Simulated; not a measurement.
# ZrTi (P4/mmm): field of 500 T on the spins

The calculation used DFT, LDA, all-electron LAPW, scalar-relativistic.

Command: `dft run input.yaml --threads 1 --pin off --max-ram 3072MiB --backend cpu --events-out ev --progress --plain --runs-dir out`

```yaml
crystal:
  lattice:
    - [3.111935, 0.0, 0.0]
    - [0.0, 3.111935, 0.0]
    - [0.0, 0.0, 4.197765]
  atoms:
    - { symbol: Zr, position: [0.5, 0.5, 0.5], spin: 0.05 }
    - { symbol: Ti, position: [0.0, 0.0, 0.0], spin: 0.05 }
magnetization:
  spin_polarized: true
  magnetic_field: 500
kpoints:
  mp_grid: { grid: [12, 12, 9] }
scf:
  occupations: { method: fermi_dirac, width: 0.1 }
  convergence: { dr2_threshold: 1.0e-10 }
  lower_state_search: "off"
hamiltonian:
  xc: lda
  pseudopotentials: { kind: all_electron, lapw: { basis_error: 0.001 } }
output:
  forces: true
  stress: true
  eigenvalues: false
```

Output:

```
settings of this run that can trade accuracy for cost: output.eigenvalues: false. Do not mix this run's numbers with those of runs without the same settings; the input reference describes each key
LAPW: plane waves up to 7.142 Å⁻¹, error target 1.0e-3 eV per atom; small_component_spin mean_spin; Ti in spheres of 1.541 Å, 12 of its electrons in bands, Dirac shells []; Zr in spheres of 1.499 Å, 28 of its electrons in bands, Dirac shells [] (how accurate: hamiltonian.pseudopotentials.lapw.basis_error, Limitations)
Engine: dft
Pseudopotentials: kind: all_electron
Pseudopotential: Zr, LAPW, valence charge 28, lapw/all_electron/scalar/gaussian/Zr, Koelling and Harmon's equation, gaussian nucleus
Pseudopotential: Ti, LAPW, valence charge 12, lapw/all_electron/scalar/gaussian/Ti, Koelling and Harmon's equation, gaussian nucleus
Functional definition: SPW92
  exchange = slater_x
  correlation = pw_c
Crystal: 2 atoms, lattice volume = 40.652 Å³
Basis set: ecut = 194.3284872254056 eV, 245 PW (Γ), exchange–correlation at level 2
Bands: 25, of which v1, the nominal top of the filled ones, is band 20 counted from 1 (19 counted from 0)
Symmetry: 16 space group operations
Space group: P4/mmm (ITA 123), of the structure as read, at distance tolerance 3.4e-5 Å
Magnetic group: BNS 123.339 (UNI 999), of the structure as read, at distance tolerance 3.4e-5 Å
k-points: 140 of 1296
Non-local potential: Zr, projectors of the file, none
Non-local potential: Ti, projectors of the file, none
Initial density: superposition of atomic densities (chi_scale 0.1, normalization cell)
Starting moments: Σ|m| = 0.1 μB on 2 of 2 sites
Magnetic field: 500 T along the axis of the moments, on the spin alone (28.9419 meV per μB along it)
Initial wavefunctions: plane waves of lowest kinetic energy (no species holds an atomic orbital)
Functional: x = slater, c = lda
iter 1 solved again at ethr=3.76e-4 eV; its pass at ethr=1.00e-1 eV (dr2=1.50e-1 eV) is discarded
SCF iter   1: F=—  HF=-121005.008076 eV  |F-HF|=—  |Δ(HF+E_count)|=         —  Δρ=9.12e-3 (↑9.12e-3 ↓9.08e-3)  dr2=1.52e-1  dr2_m=1.26e-4  M=0.139 μB ∫|m|=0.139 μB  β_m=1.00  ethr=3.76e-4  ⟨swp⟩=2.8  Hψ=45655  notcnv=0
preconditioner: auto → Kerker (q_TF=auto, 2.721 Å⁻¹)  [metal: Δε(μ)=0.002 eV  Ē_g=3.456 eV  σ=0.100 eV  W_gap=0.01  n_scr=14 (ndim 8)  ℏωp=16.5 eV  f_vac=0.000  D(μ)=3.19/eV (n_scr^D=36)]
spin=Collinear: Kerker preconditioning applied to the charge; magnetization (m = ρ↑ − ρ↓) channel mixes plain (no charge-response kernel on spin).
SCF iter   2: F=—  HF=-121004.864926 eV  |F-HF|=—  |Δ(HF+E_count)|=   1.43e-1  Δρ=1.07e-2 (↑1.07e-2 ↓9.78e-3)  dr2=4.30e-1  dr2_m=2.69e-4  M=0.189 μB ∫|m|=0.189 μB  β_m=1.00  ethr=3.76e-4  ⟨swp⟩=2.9  Hψ=23103  notcnv=0
SCF iter   3: F=—  HF=-121004.781086 eV  |F-HF|=—  |Δ(HF+E_count)|=   8.38e-2  Δρ=4.44e-3 (↑4.43e-3 ↓4.44e-3)  dr2=2.73e-2  dr2_m=3.19e-5  M=0.211 μB ∫|m|=0.211 μB  β_m=1.00  ethr=3.76e-4  ⟨swp⟩=2.0  Hψ=21374  notcnv=0
[...]
SCF iter  13: F=—  HF=-121004.760016 eV  |F-HF|=—  |Δ(HF+E_count)|=   2.25e-7  Δρ=8.98e-6 (↑8.98e-6 ↓8.74e-6)  dr2=7.36e-8  dr2_m=1.74e-9  M=0.250 μB ∫|m|=0.250 μB  β_m=0.77  ethr=4.10e-9  ⟨swp⟩=2.0  Hψ=21704  notcnv=0
SCF iter  14: F=—  HF=-121004.760016 eV  |F-HF|=—  |Δ(HF+E_count)|=   3.19e-8  Δρ=3.94e-6 (↑3.50e-6 ↓3.94e-6)  dr2=5.72e-8  dr2_m=9.65e-11  M=0.250 μB ∫|m|=0.250 μB  β_m=0.77  ethr=1.84e-10  ⟨swp⟩=2.0  Hψ=21709  notcnv=0
SCF iter  15: F=—  HF=-121004.760016 eV  |F-HF|=—  |Δ(HF+E_count)|=   1.03e-8  Δρ=1.07e-6 (↑9.50e-7 ↓1.07e-6)  dr2=3.12e-9  dr2_m=3.37e-11  M=0.250 μB ∫|m|=0.250 μB  β_m=0.88  ethr=1.43e-10  ⟨swp⟩=2.0  Hψ=21704  notcnv=0
SCF iter  16: F=—  HF=-121004.760016 eV  |F-HF|=—  |Δ(HF+E_count)|=   1.59e-9  Δρ=2.18e-7 (↑1.81e-7 ↓2.18e-7)  dr2=8.48e-11  dr2_m=1.28e-12  M=0.250 μB ∫|m|=0.250 μB  β_m=0.90  ethr=7.79e-12  ⟨swp⟩=2.0  Hψ=21704  notcnv=0
SCF iter  17: F=—  HF=-121004.760016 eV  |F-HF|=—  |Δ(HF+E_count)|=   1.80e-9  Δρ=1.07e-7 (↑1.07e-7 ↓7.80e-8)  dr2=1.76e-11  dr2_m=3.37e-13  M=0.250 μB ∫|m|=0.250 μB  β_m=0.77  ethr=5.26e-12 (applied; sched 1.00e-12)  ⟨swp⟩=2.0  Hψ=21704  notcnv=0
SCF iter  18: F=-121004.760016 eV  HF=-121004.760016 eV  |F-HF|=1.46e-11  |Δ(HF+E_count)|=  7.13e-10  Δρ=3.85e-8 (↑3.85e-8 ↓3.18e-8)  dr2=2.17e-12  dr2_m=4.10e-14  M=0.250 μB ∫|m|=0.250 μB  ethr=5.26e-12 (applied; sched 1.00e-12)  ⟨swp⟩=2.0  Hψ=21704  notcnv=0
SCF 1 converged in 18 iterations: F = -121004.760016 eV  dr2 = 2.17e-12
SCF converged after 18 iterations
Magnetization: 0.2501 μB (20.1250 up, 19.8750 down)
Absolute magnetization: 0.2501 μB (∫|ρ↑−ρ↓|)
Spin contamination: 0.0003 ħ² per cell (⟨S²⟩ above its minimum at these occupations)
Per-site moments (μB) at R_I (Å): [(0.05721247026561116, 1.4994979517638527), (0.15587141367669588, 1.5414520963831777)]
Free energy (F): -121004.760016 eV
Harris-Foulkes:  -121004.760016 eV  (|F-HF|=1.46e-11)
Internal energy: -121004.646173 eV  (E = F + TS)
E sigma→0 (E₀):  -121004.703095 eV
Entropy (-TS):   -0.113843 eV (-56.922 meV/atom)
Fermi energy:    14.511558 eV
--- Per-component energies (eV) ---
  E_band       = -3543.473142
  E_kinetic    = 124398.567264
  E_xc         = -4100.410082
  E_zeeman     = -0.007237  (= −μ_B·B·M)
  E_electrostatic = -241302.796118  (all electrons and nuclei)
  E_smearing   = -0.113843  (= −TS)
  E_closure    = 0.000000  (closes the sum)
  E_atoms      = -120989.341777  (free atoms, spherical and without spin; not in F)
  Σ components = -121004.760016   (vs F -121004.760016, Δ=0.00e0)
  Basis errors (estimates in eV, not in F): energy 1.4e-4 per atom: plane waves 1.1e-4 (5.7e-5 summed), levels above the bands 3.9e-13, relativity 2.8e-9, radial functions 2.9e-5, core shells 9.5e-8; eigenvalues (radial functions only) 1.8e-6; not estimated: angular momenta, meshes, grids; target (lapw.basis_error) 1.0e-3; muffin-tin radii Ti 1.541 Å, Zr 1.499 Å
--- Forces (eV/Å), atoms counted from 1 ---
  atom   1  Zr     0.00000000     0.00000000     0.00000000
  atom   2  Ti     0.00000000     0.00000000     0.00000000
  max |Σ_I F_I| component: 7.89e-31 eV/Å
--- Stress (GPa, compression-positive) ---
       -7.186570       0.000000       0.000000
        0.000000      -7.186570       0.000000
        0.000000       0.000000      -7.261431
  P = ⅓ Tr σ = -7.2115 GPa (-72.115 kbar)
settings of this run that can trade accuracy for cost: output.eigenvalues: false. Do not mix this run's numbers with those of runs without the same settings; the input reference describes each key
```

Site moments (μB): Zr1 0.06, Ti2 0.16. Cell moment 0.25 μB.

The magnetic group in the log treats spin as a scalar label, without spin–orbit coupling.

The runs typed with the search for lower states off end where their start leads. The magnetic state is the one that this cell and start allow. It needn't be the compound's measured order, which may need a larger cell or be absent.

It took 97 s on 1 thread of Intel(R) Xeon(R) Platinum 8259CL CPU @ 2.50GHz (Skylake/Cascade Lake), on a shared host, peak memory 0.72 GiB.
